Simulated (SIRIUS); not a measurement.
# NbC (Niobocarbide) (Fm-3m) in SIRIUS: convergence with gk cutoff, part 2 of 3

SIRIUS 7.12.0. Earlier steps stand in the parts before.

## Step 3: With gk cutoff 2.76 1/bohr

sirius.json reads:

```json
{
  "control": {
    "processing_unit": "cpu",
    "std_evp_solver_name": "lapack",
    "gen_evp_solver_name": "lapack",
    "verbosity": 2,
    "print_forces": true,
    "ortho_rf": true,
    "use_second_variation": true,
    "rmt_max": 3.0,
    "num_bands_to_print": 18,
    "save_wf": true
  },
  "parameters": {
    "electronic_structure_method": "full_potential_lapwlo",
    "xc_functionals": ["XC_LDA_X", "XC_LDA_C_PW"],
    "core_relativity": "dirac",
    "valence_relativity": "iora",
    "num_fv_states": 18,
    "smearing": "fermi_dirac",
    "smearing_width": 0.0018374661,
    "pw_cutoff": 20,
    "gk_cutoff": 2.76,
    "lmax_apw": 10,
    "lmax_rho": 8,
    "lmax_pot": 8,
    "num_mag_dims": 0,
    "auto_rmt": 0,
    "ngridk": [10, 10, 10],
    "shiftk": [0, 0, 0],
    "num_dft_iter": 80,
    "energy_tol": 1e-07,
    "density_tol": 1e-05,
    "use_symmetry": true
  },
  "settings": {"tol_ne": 1e-10},
  "iterative_solver": {"type": "exact"},
  "mixer": {"type": "anderson", "beta": 0.5, "max_history": 8},
  "unit_cell": {
    "lattice_vectors": [[0.0, 4.2226875118, 4.2226875118], [4.2226875118, 0.0, 4.2226875118], [4.2226875118, 4.2226875118, 0.0]],
    "atom_types": ["C", "Nb"],
    "atom_files": {"C": "C.json", "Nb": "Nb.json"},
    "atoms": {"C": [[0.5, 0.5, 0.5]], "Nb": [[0.0, 0.0, 0.0]]}
  }
}
```

C.json reads:

```json
{
  "name": "carbon",
  "symbol": "C",
  "number": 6,
  "mass": 12.0107,
  "rmin": 1e-06,
  "rmt": 1.6,
  "nrmt": 800,
  "rinf": 14.98,
  "core": "1s",
  "valence": [
    {"basis": [{"enu": 0.23, "dme": 0, "n": 0, "auto": 0}, {"enu": 0.23, "dme": 1, "n": 0, "auto": 0}]},
    {"l": 0, "n": 1, "basis": [{"enu": 0.229, "dme": 0, "n": 0, "auto": 0}]},
    {"l": 1, "n": 2, "basis": [{"enu": 0.33, "dme": 0, "n": 0, "auto": 0}]},
    {"l": 2, "n": 3, "basis": [{"enu": 0.33, "dme": 0, "n": 0, "auto": 0}]},
    {"l": 3, "n": 4, "basis": [{"enu": 0.33, "dme": 0, "n": 0, "auto": 0}]}
  ],
  "lo": [
    {"l": 0, "basis": [{"enu": 0.229, "dme": 0, "n": 0, "auto": 0}, {"enu": 0.229, "dme": 1, "n": 0, "auto": 0}]},
    {"l": 0, "basis": [{"enu": 0.229, "dme": 1, "n": 0, "auto": 0}, {"enu": 0.229, "dme": 2, "n": 0, "auto": 0}]},
    {
      "l": 0,
      "basis": [{"enu": 0.229, "dme": 0, "n": 0, "auto": 0}, {"enu": 4.9165, "dme": 0, "n": 0, "auto": 0}]
    },
    {"l": 1, "basis": [{"enu": 0.33, "dme": 0, "n": 0, "auto": 0}, {"enu": 0.33, "dme": 1, "n": 0, "auto": 0}]},
    {"l": 1, "basis": [{"enu": 0.33, "dme": 1, "n": 0, "auto": 0}, {"enu": 0.33, "dme": 2, "n": 0, "auto": 0}]},
    {"l": 1, "basis": [{"enu": 0.33, "dme": 0, "n": 0, "auto": 0}, {"enu": 5.7206, "dme": 0, "n": 0, "auto": 0}]},
    {"l": 2, "basis": [{"enu": 0.33, "dme": 0, "n": 0, "auto": 0}, {"enu": 0.33, "dme": 1, "n": 0, "auto": 0}]},
    {"l": 2, "basis": [{"enu": 0.33, "dme": 1, "n": 0, "auto": 0}, {"enu": 0.33, "dme": 2, "n": 0, "auto": 0}]},
    {"l": 2, "basis": [{"enu": 0.33, "dme": 0, "n": 0, "auto": 0}, {"enu": 6.4238, "dme": 0, "n": 0, "auto": 0}]},
    {"l": 3, "basis": [{"enu": 0.33, "dme": 0, "n": 0, "auto": 0}, {"enu": 0.33, "dme": 1, "n": 0, "auto": 0}]}
  ],
  "free_atom": [... radial grid and density of the free atom, the start of the SCF ...]
}
```

Nb.json reads:

```json
{
  "name": "niobium",
  "symbol": "Nb",
  "number": 41,
  "mass": 92.90638,
  "rmin": 1e-06,
  "rmt": 2.54,
  "nrmt": 800,
  "rinf": 17.91,
  "core": "1s2s2p3s3p3d",
  "valence": [
    {"basis": [{"enu": 0.23, "dme": 0, "n": 0, "auto": 0}, {"enu": 0.23, "dme": 1, "n": 0, "auto": 0}]},
    {"l": 0, "n": 1, "basis": [{"enu": 0.33, "dme": 0, "n": 0, "auto": 0}]},
    {"l": 1, "n": 2, "basis": [{"enu": 0.33, "dme": 0, "n": 0, "auto": 0}]},
    {"l": 2, "n": 3, "basis": [{"enu": 0.33, "dme": 0, "n": 0, "auto": 0}]},
    {"l": 3, "n": 4, "basis": [{"enu": 0.33, "dme": 0, "n": 0, "auto": 0}]}
  ],
  "lo": [
    {"l": 0, "basis": [{"enu": 0.33, "dme": 0, "n": 0, "auto": 0}, {"enu": 0.33, "dme": 1, "n": 0, "auto": 0}]},
    {
      "l": 0,
      "basis": [{"enu": -1.6946, "dme": 0, "n": 4, "auto": 1}, {"enu": -1.6946, "dme": 1, "n": 4, "auto": 1}]
    },
    {
      "l": 0,
      "basis": [{"enu": -1.6946, "dme": 1, "n": 4, "auto": 1}, {"enu": 0.33, "dme": 0, "n": 0, "auto": 0}]
    },
    {"l": 0, "basis": [{"enu": 0.33, "dme": 0, "n": 0, "auto": 0}, {"enu": 2.81, "dme": 0, "n": 0, "auto": 0}]},
    {"l": 1, "basis": [{"enu": 0.33, "dme": 0, "n": 0, "auto": 0}, {"enu": 0.33, "dme": 1, "n": 0, "auto": 0}]},
    {
      "l": 1,
      "basis": [{"enu": -0.8222, "dme": 0, "n": 4, "auto": 1}, {"enu": -0.8222, "dme": 1, "n": 4, "auto": 1}]
    },
    {
      "l": 1,
      "basis": [{"enu": -0.8222, "dme": 1, "n": 4, "auto": 1}, {"enu": 0.33, "dme": 0, "n": 0, "auto": 0}]
    },
    {"l": 1, "basis": [{"enu": 0.33, "dme": 0, "n": 0, "auto": 0}, {"enu": 3.182, "dme": 0, "n": 0, "auto": 0}]},
    {"l": 2, "basis": [{"enu": 0.33, "dme": 0, "n": 0, "auto": 0}, {"enu": 0.33, "dme": 1, "n": 0, "auto": 0}]},
    {"l": 2, "basis": [{"enu": 0.33, "dme": 1, "n": 0, "auto": 0}, {"enu": 0.33, "dme": 2, "n": 0, "auto": 0}]},
    {"l": 2, "basis": [{"enu": 0.33, "dme": 0, "n": 0, "auto": 0}, {"enu": 2.748, "dme": 0, "n": 0, "auto": 0}]},
    {"l": 3, "basis": [{"enu": 0.33, "dme": 0, "n": 0, "auto": 0}, {"enu": 0.33, "dme": 1, "n": 0, "auto": 0}]},
    {"l": 3, "basis": [{"enu": 0.33, "dme": 0, "n": 0, "auto": 0}, {"enu": 3.027, "dme": 0, "n": 0, "auto": 0}]}
  ],
  "free_atom": [... radial grid and density of the free atom, the start of the SCF ...]
}
```

sirius_start.json reads:

```json
{
  "control": {
    "processing_unit": "cpu",
    "std_evp_solver_name": "lapack",
    "gen_evp_solver_name": "lapack",
    "verbosity": 1,
    "print_forces": false,
    "ortho_rf": true,
    "use_second_variation": true,
    "rmt_max": 3.0,
    "num_bands_to_print": 18,
    "save_wf": false
  },
  "parameters": {
    "electronic_structure_method": "full_potential_lapwlo",
    "xc_functionals": ["XC_LDA_X", "XC_LDA_C_PW"],
    "core_relativity": "dirac",
    "valence_relativity": "iora",
    "num_fv_states": 18,
    "smearing": "fermi_dirac",
    "smearing_width": 0.0055123983,
    "pw_cutoff": 20,
    "gk_cutoff": 2.21,
    "lmax_apw": 10,
    "lmax_rho": 8,
    "lmax_pot": 8,
    "num_mag_dims": 0,
    "auto_rmt": 0,
    "ngridk": [4, 4, 4],
    "shiftk": [0, 0, 0],
    "num_dft_iter": 30,
    "energy_tol": 0.01,
    "density_tol": 0.05,
    "use_symmetry": true
  },
  "settings": {"tol_ne": 1e-10},
  "iterative_solver": {"type": "exact"},
  "mixer": {"type": "anderson", "beta": 0.5, "max_history": 8},
  "unit_cell": {
    "lattice_vectors": [[0.0, 4.2226875118, 4.2226875118], [4.2226875118, 0.0, 4.2226875118], [4.2226875118, 4.2226875118, 0.0]],
    "atom_types": ["C", "Nb"],
    "atom_files": {"C": "C.json", "Nb": "Nb.json"},
    "atoms": {"C": [[0.5, 0.5, 0.5]], "Nb": [[0.0, 0.0, 0.0]]}
  }
}
```

Potentials or basis: all-electron FP-LAPW, apw+lo standard.

Run with:

```console
OMP_NUM_THREADS=1 sirius.scf --input=sirius_start.json --output=start.json
OMP_NUM_THREADS=1 sirius.scf --input=sirius.json --output=output.json --task=1
```

Wall time 31 s (1 thread of Arm Neoverse V1, shared host); peak memory 0.34 GiB.

What came out:

- Free energy: -104880.1973 eV
- Band gap on the k mesh: none (metal or under the smearing width)
- All electrons inside the program's atomic spheres: Nb 39.30; C 4.68 (radii C 1.6, Nb 2.54 bohr)

## Step 4: With gk cutoff 3.19 1/bohr

sirius.json: that of step 3 with these lines changed.

```diff
@@ -22,3 +22,3 @@
     "pw_cutoff": 20,
-    "gk_cutoff": 2.76,
+    "gk_cutoff": 3.19,
     "lmax_apw": 10,
```

C.json reads:

```json
{
  "name": "carbon",
  "symbol": "C",
  "number": 6,
  "mass": 12.0107,
  "rmin": 1e-06,
  "rmt": 1.6,
  "nrmt": 800,
  "rinf": 14.98,
  "core": "1s",
  "valence": [
    {"basis": [{"enu": 0.24, "dme": 0, "n": 0, "auto": 0}, {"enu": 0.24, "dme": 1, "n": 0, "auto": 0}]},
    {"l": 0, "n": 1, "basis": [{"enu": 0.239, "dme": 0, "n": 0, "auto": 0}]},
    {"l": 1, "n": 2, "basis": [{"enu": 0.34, "dme": 0, "n": 0, "auto": 0}]},
    {"l": 2, "n": 3, "basis": [{"enu": 0.34, "dme": 0, "n": 0, "auto": 0}]},
    {"l": 3, "n": 4, "basis": [{"enu": 0.34, "dme": 0, "n": 0, "auto": 0}]}
  ],
  "lo": [
    {"l": 0, "basis": [{"enu": 0.239, "dme": 0, "n": 0, "auto": 0}, {"enu": 0.239, "dme": 1, "n": 0, "auto": 0}]},
    {"l": 0, "basis": [{"enu": 0.239, "dme": 1, "n": 0, "auto": 0}, {"enu": 0.239, "dme": 2, "n": 0, "auto": 0}]},
    {
      "l": 0,
      "basis": [{"enu": 0.239, "dme": 0, "n": 0, "auto": 0}, {"enu": 4.9265, "dme": 0, "n": 0, "auto": 0}]
    },
    {"l": 1, "basis": [{"enu": 0.34, "dme": 0, "n": 0, "auto": 0}, {"enu": 0.34, "dme": 1, "n": 0, "auto": 0}]},
    {"l": 1, "basis": [{"enu": 0.34, "dme": 1, "n": 0, "auto": 0}, {"enu": 0.34, "dme": 2, "n": 0, "auto": 0}]},
    {"l": 1, "basis": [{"enu": 0.34, "dme": 0, "n": 0, "auto": 0}, {"enu": 5.7306, "dme": 0, "n": 0, "auto": 0}]},
    {"l": 2, "basis": [{"enu": 0.34, "dme": 0, "n": 0, "auto": 0}, {"enu": 0.34, "dme": 1, "n": 0, "auto": 0}]},
    {"l": 2, "basis": [{"enu": 0.34, "dme": 1, "n": 0, "auto": 0}, {"enu": 0.34, "dme": 2, "n": 0, "auto": 0}]},
    {"l": 2, "basis": [{"enu": 0.34, "dme": 0, "n": 0, "auto": 0}, {"enu": 6.4337, "dme": 0, "n": 0, "auto": 0}]},
    {"l": 3, "basis": [{"enu": 0.34, "dme": 0, "n": 0, "auto": 0}, {"enu": 0.34, "dme": 1, "n": 0, "auto": 0}]}
  ],
  "free_atom": [... radial grid and density of the free atom, the start of the SCF ...]
}
```

Nb.json reads:

```json
{
  "name": "niobium",
  "symbol": "Nb",
  "number": 41,
  "mass": 92.90638,
  "rmin": 1e-06,
  "rmt": 2.54,
  "nrmt": 800,
  "rinf": 17.91,
  "core": "1s2s2p3s3p3d",
  "valence": [
    {"basis": [{"enu": 0.24, "dme": 0, "n": 0, "auto": 0}, {"enu": 0.24, "dme": 1, "n": 0, "auto": 0}]},
    {"l": 0, "n": 1, "basis": [{"enu": 0.34, "dme": 0, "n": 0, "auto": 0}]},
    {"l": 1, "n": 2, "basis": [{"enu": 0.34, "dme": 0, "n": 0, "auto": 0}]},
    {"l": 2, "n": 3, "basis": [{"enu": 0.34, "dme": 0, "n": 0, "auto": 0}]},
    {"l": 3, "n": 4, "basis": [{"enu": 0.34, "dme": 0, "n": 0, "auto": 0}]}
  ],
  "lo": [
    {"l": 0, "basis": [{"enu": 0.34, "dme": 0, "n": 0, "auto": 0}, {"enu": 0.34, "dme": 1, "n": 0, "auto": 0}]},
    {
      "l": 0,
      "basis": [{"enu": -1.6846, "dme": 0, "n": 4, "auto": 1}, {"enu": -1.6846, "dme": 1, "n": 4, "auto": 1}]
    },
    {
      "l": 0,
      "basis": [{"enu": -1.6846, "dme": 1, "n": 4, "auto": 1}, {"enu": 0.34, "dme": 0, "n": 0, "auto": 0}]
    },
    {"l": 0, "basis": [{"enu": 0.34, "dme": 0, "n": 0, "auto": 0}, {"enu": 2.82, "dme": 0, "n": 0, "auto": 0}]},
    {"l": 1, "basis": [{"enu": 0.34, "dme": 0, "n": 0, "auto": 0}, {"enu": 0.34, "dme": 1, "n": 0, "auto": 0}]},
    {
      "l": 1,
      "basis": [{"enu": -0.8122, "dme": 0, "n": 4, "auto": 1}, {"enu": -0.8122, "dme": 1, "n": 4, "auto": 1}]
    },
    {
      "l": 1,
      "basis": [{"enu": -0.8122, "dme": 1, "n": 4, "auto": 1}, {"enu": 0.34, "dme": 0, "n": 0, "auto": 0}]
    },
    {"l": 1, "basis": [{"enu": 0.34, "dme": 0, "n": 0, "auto": 0}, {"enu": 3.192, "dme": 0, "n": 0, "auto": 0}]},
    {"l": 2, "basis": [{"enu": 0.34, "dme": 0, "n": 0, "auto": 0}, {"enu": 0.34, "dme": 1, "n": 0, "auto": 0}]},
    {"l": 2, "basis": [{"enu": 0.34, "dme": 1, "n": 0, "auto": 0}, {"enu": 0.34, "dme": 2, "n": 0, "auto": 0}]},
    {"l": 2, "basis": [{"enu": 0.34, "dme": 0, "n": 0, "auto": 0}, {"enu": 2.758, "dme": 0, "n": 0, "auto": 0}]},
    {"l": 3, "basis": [{"enu": 0.34, "dme": 0, "n": 0, "auto": 0}, {"enu": 0.34, "dme": 1, "n": 0, "auto": 0}]},
    {"l": 3, "basis": [{"enu": 0.34, "dme": 0, "n": 0, "auto": 0}, {"enu": 3.037, "dme": 0, "n": 0, "auto": 0}]}
  ],
  "free_atom": [... radial grid and density of the free atom, the start of the SCF ...]
}
```

sirius_start.json: that of step 3 with these lines changed.

```diff
@@ -22,3 +22,3 @@
     "pw_cutoff": 20,
-    "gk_cutoff": 2.21,
+    "gk_cutoff": 2.55,
     "lmax_apw": 10,
```

Run with:

```console
OMP_NUM_THREADS=1 sirius.scf --input=sirius_start.json --output=start.json
OMP_NUM_THREADS=1 sirius.scf --input=sirius.json --output=output.json --task=1
```

Wall time 33 s (1 thread of Arm Neoverse V1, shared host); peak memory 0.35 GiB.

What came out:

| Property | Result |
| --- | --- |
| Free energy | -104880.7971 eV |
| Band gap on the k mesh | none (metal or under the smearing width) |
| All electrons inside the program's atomic spheres | Nb 39.31; C 4.71 (radii C 1.6, Nb 2.54 bohr) |

## Step 5: With gk cutoff 3.61 1/bohr

sirius.json: that of step 4 with these lines changed.

```diff
@@ -22,4 +22,4 @@
     "pw_cutoff": 20,
-    "gk_cutoff": 3.19,
-    "lmax_apw": 10,
+    "gk_cutoff": 3.61,
+    "lmax_apw": 11,
     "lmax_rho": 8,
```

C.json reads:

```json
{
  "name": "carbon",
  "symbol": "C",
  "number": 6,
  "mass": 12.0107,
  "rmin": 1e-06,
  "rmt": 1.6,
  "nrmt": 800,
  "rinf": 14.98,
  "core": "1s",
  "valence": [
    {"basis": [{"enu": 0.25, "dme": 0, "n": 0, "auto": 0}, {"enu": 0.25, "dme": 1, "n": 0, "auto": 0}]},
    {"l": 0, "n": 1, "basis": [{"enu": 0.249, "dme": 0, "n": 0, "auto": 0}]},
    {"l": 1, "n": 2, "basis": [{"enu": 0.35, "dme": 0, "n": 0, "auto": 0}]},
    {"l": 2, "n": 3, "basis": [{"enu": 0.35, "dme": 0, "n": 0, "auto": 0}]},
    {"l": 3, "n": 4, "basis": [{"enu": 0.35, "dme": 0, "n": 0, "auto": 0}]}
  ],
  "lo": [
    {"l": 0, "basis": [{"enu": 0.249, "dme": 0, "n": 0, "auto": 0}, {"enu": 0.249, "dme": 1, "n": 0, "auto": 0}]},
    {"l": 0, "basis": [{"enu": 0.249, "dme": 1, "n": 0, "auto": 0}, {"enu": 0.249, "dme": 2, "n": 0, "auto": 0}]},
    {
      "l": 0,
      "basis": [{"enu": 0.249, "dme": 0, "n": 0, "auto": 0}, {"enu": 4.9365, "dme": 0, "n": 0, "auto": 0}]
    },
    {"l": 1, "basis": [{"enu": 0.35, "dme": 0, "n": 0, "auto": 0}, {"enu": 0.35, "dme": 1, "n": 0, "auto": 0}]},
    {"l": 1, "basis": [{"enu": 0.35, "dme": 1, "n": 0, "auto": 0}, {"enu": 0.35, "dme": 2, "n": 0, "auto": 0}]},
    {"l": 1, "basis": [{"enu": 0.35, "dme": 0, "n": 0, "auto": 0}, {"enu": 5.7406, "dme": 0, "n": 0, "auto": 0}]},
    {"l": 2, "basis": [{"enu": 0.35, "dme": 0, "n": 0, "auto": 0}, {"enu": 0.35, "dme": 1, "n": 0, "auto": 0}]},
    {"l": 2, "basis": [{"enu": 0.35, "dme": 1, "n": 0, "auto": 0}, {"enu": 0.35, "dme": 2, "n": 0, "auto": 0}]},
    {"l": 2, "basis": [{"enu": 0.35, "dme": 0, "n": 0, "auto": 0}, {"enu": 6.4437, "dme": 0, "n": 0, "auto": 0}]},
    {"l": 3, "basis": [{"enu": 0.35, "dme": 0, "n": 0, "auto": 0}, {"enu": 0.35, "dme": 1, "n": 0, "auto": 0}]}
  ],
  "free_atom": [... radial grid and density of the free atom, the start of the SCF ...]
}
```

Nb.json reads:

```json
{
  "name": "niobium",
  "symbol": "Nb",
  "number": 41,
  "mass": 92.90638,
  "rmin": 1e-06,
  "rmt": 2.54,
  "nrmt": 800,
  "rinf": 17.91,
  "core": "1s2s2p3s3p3d",
  "valence": [
    {"basis": [{"enu": 0.25, "dme": 0, "n": 0, "auto": 0}, {"enu": 0.25, "dme": 1, "n": 0, "auto": 0}]},
    {"l": 0, "n": 1, "basis": [{"enu": 0.35, "dme": 0, "n": 0, "auto": 0}]},
    {"l": 1, "n": 2, "basis": [{"enu": 0.35, "dme": 0, "n": 0, "auto": 0}]},
    {"l": 2, "n": 3, "basis": [{"enu": 0.35, "dme": 0, "n": 0, "auto": 0}]},
    {"l": 3, "n": 4, "basis": [{"enu": 0.35, "dme": 0, "n": 0, "auto": 0}]}
  ],
  "lo": [
    {"l": 0, "basis": [{"enu": 0.35, "dme": 0, "n": 0, "auto": 0}, {"enu": 0.35, "dme": 1, "n": 0, "auto": 0}]},
    {
      "l": 0,
      "basis": [{"enu": -1.6746, "dme": 0, "n": 4, "auto": 1}, {"enu": -1.6746, "dme": 1, "n": 4, "auto": 1}]
    },
    {
      "l": 0,
      "basis": [{"enu": -1.6746, "dme": 1, "n": 4, "auto": 1}, {"enu": 0.35, "dme": 0, "n": 0, "auto": 0}]
    },
    {"l": 0, "basis": [{"enu": 0.35, "dme": 0, "n": 0, "auto": 0}, {"enu": 2.83, "dme": 0, "n": 0, "auto": 0}]},
    {"l": 1, "basis": [{"enu": 0.35, "dme": 0, "n": 0, "auto": 0}, {"enu": 0.35, "dme": 1, "n": 0, "auto": 0}]},
    {
      "l": 1,
      "basis": [{"enu": -0.8022, "dme": 0, "n": 4, "auto": 1}, {"enu": -0.8022, "dme": 1, "n": 4, "auto": 1}]
    },
    {
      "l": 1,
      "basis": [{"enu": -0.8022, "dme": 1, "n": 4, "auto": 1}, {"enu": 0.35, "dme": 0, "n": 0, "auto": 0}]
    },
    {"l": 1, "basis": [{"enu": 0.35, "dme": 0, "n": 0, "auto": 0}, {"enu": 3.202, "dme": 0, "n": 0, "auto": 0}]},
    {"l": 2, "basis": [{"enu": 0.35, "dme": 0, "n": 0, "auto": 0}, {"enu": 0.35, "dme": 1, "n": 0, "auto": 0}]},
    {"l": 2, "basis": [{"enu": 0.35, "dme": 1, "n": 0, "auto": 0}, {"enu": 0.35, "dme": 2, "n": 0, "auto": 0}]},
    {"l": 2, "basis": [{"enu": 0.35, "dme": 0, "n": 0, "auto": 0}, {"enu": 2.768, "dme": 0, "n": 0, "auto": 0}]},
    {"l": 3, "basis": [{"enu": 0.35, "dme": 0, "n": 0, "auto": 0}, {"enu": 0.35, "dme": 1, "n": 0, "auto": 0}]},
    {"l": 3, "basis": [{"enu": 0.35, "dme": 0, "n": 0, "auto": 0}, {"enu": 3.047, "dme": 0, "n": 0, "auto": 0}]}
  ],
  "free_atom": [... radial grid and density of the free atom, the start of the SCF ...]
}
```

sirius_start.json: that of step 4 with these lines changed.

```diff
@@ -22,4 +22,4 @@
     "pw_cutoff": 20,
-    "gk_cutoff": 2.55,
-    "lmax_apw": 10,
+    "gk_cutoff": 2.89,
+    "lmax_apw": 11,
     "lmax_rho": 8,
```

Run with:

```console
OMP_NUM_THREADS=1 sirius.scf --input=sirius_start.json --output=start.json
OMP_NUM_THREADS=1 sirius.scf --input=sirius.json --output=output.json --task=1
```

Wall time 41 s (1 thread of Arm Neoverse V1, shared host); peak memory 0.4 GiB.

What came out:

| Quantity | Value |
| --- | --- |
| Free energy | -104880.9618 eV |
| Band gap on the k mesh | none (metal or under the smearing width) |
| All electrons inside the program's atomic spheres | Nb 39.31; C 4.72 (radii C 1.6, Nb 2.54 bohr) |

(Part 2 of 3 ends here.)
